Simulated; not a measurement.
# Exchange couplings of MnZn (P-6m2)

```
CELL_PARAMETERS angstrom
0.00000 0.00000 4.40095
2.64149 0.00000 0.00000
0.00000 4.57520 0.00000
ATOMIC_POSITIONS crystal
Mn 0.50000 0.50000 0.16667
Mn 0.50000 0.00000 0.66667
Zn 0.00000 0.00000 0.33333
Zn 0.00000 0.50000 0.83333
```

The geometry is a structure from the Materials Project, repeated to hold the magnetic orders, held fixed and not relaxed.

Functional, mesh and filling: PBE, 7×11×7 k mesh, Fermi–Dirac smearing of 0.05 eV. PAW means the program on its default frozen-core files. Site moments are integrated in spheres about the atoms. Start moments (μB): Mn1 2.7, Mn2 -2.7.

Site moments (μB): Mn1 2.74, Mn2 -2.74, Zn3 -0.02, Zn4 0.02. Cell moment 0.00 μB.

Couplings come from the force theorem (directions of the magnetic atoms constrained, all else relaxed) on a 7×11×7 mesh, with E = −Σ J e_i·e_j over ordered pairs of unit vectors, so positive J favours parallel moments.

| pair | count | J PAW (meV) |
| --- | --- | --- |
| Mn1–Mn at 2.64 Å, set 1 | 2 | -6.42 |
| Mn1–Mn at 2.64 Å, set 2 | 4 | -12.81 |
| Mn1–Mn at 4.40 Å | 2 | +11.91 |
| Mn1–Mn at 4.58 Å, set 1 | 2 | -7.23 |
| Mn1–Mn at 4.58 Å, set 2 | 4 | -14.83 |
| Mn1–Mn at 5.13 Å, set 1 | 4 | -4.01 |
| Mn1–Mn at 5.13 Å, set 2 | 8 | -2.36 |
| Mn1–Mn at 5.28 Å, set 1 | 2 | +2.38 |
| Mn1–Mn at 5.28 Å, set 2 | 4 | -6.64 |
| Mn1–Mn at 6.35 Å, set 1 | 4 | +4.10 |
| Mn1–Mn at 6.35 Å, set 2 | 8 | +0.55 |
| Mn1–Mn at 6.88 Å, set 1 | 4 | -2.23 |
| Mn1–Mn at 6.88 Å, set 2 | 8 | -1.35 |

Pairs at one distance with different couplings are listed as sets.

The program reports that this state isn't the lowest of its own couplings.

The couplings come from one mesh, and their convergence in k wasn't tested.

They shouldn't be read as transferable Heisenberg parameters: they are taken about a state that they themselves reject, with itinerant moments.

The runs typed with the search for lower states off end where their start leads. These are results for the start and cell typed. The real compound can order otherwise, in a larger cell, or not at all, since semilocal functionals at zero temperature often overstate magnetism.

The run behind this (4 atoms in its input) needed 12 min on 2 threads of Arm Neoverse V1, with a peak memory of 1.4 GiB. The command was `dft run input.yaml --threads 2 --pin off --max-ram 6144MiB --backend cpu --events-out ev --progress --plain --runs-dir out`. The host was shared, and the program was a development build.
